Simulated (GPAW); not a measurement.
The system is HgF2.

```
Hg F
1.0
     0.00000    2.77000    2.77000
     2.77000    0.00000    2.77000
     2.77000    2.77000    0.00000
Hg F
1 2
Direct
  0.00000 0.00000 0.00000
  0.75000 0.75000 0.75000
  0.25000 0.25000 0.25000
```

Base run:

* Program: GPAW 26.7.0
* Functional: PBEsol
* Potentials or basis: PAW data sets generated in the run's folder for this functional
* Cutoff: 800 eV
* Basis: pw
* k mesh: 8 × 8 × 8
* Occupations: fermi-dirac, width 0.05 eV
* Spin: no spin polarisation

Its results: band gap on the k mesh 0.95 eV, direct; pressure -1.0 GPa.

Question: The run is repeated on the same cell with these changes: functional from PBEsol to LDA; potentials or basis from PAW data sets generated in the run's folder for this functional to the program's PAW data sets (release 1.2.1) made for this functional. What comes out?

Answer: Band gap on the k mesh 0.83 eV, direct; pressure -5.9 GPa.

Caveats: spin-orbit coupling is left out, which moves the levels of the heavy elements.

Wall-clock times with 3 atoms in the input: LDA band structure, 66 s; PBEsol band structure, 77 s. They ran on one thread of Arm Neoverse V2. This isn't a like-for-like benchmark. The hosts were shared with other jobs, which can slow a run.
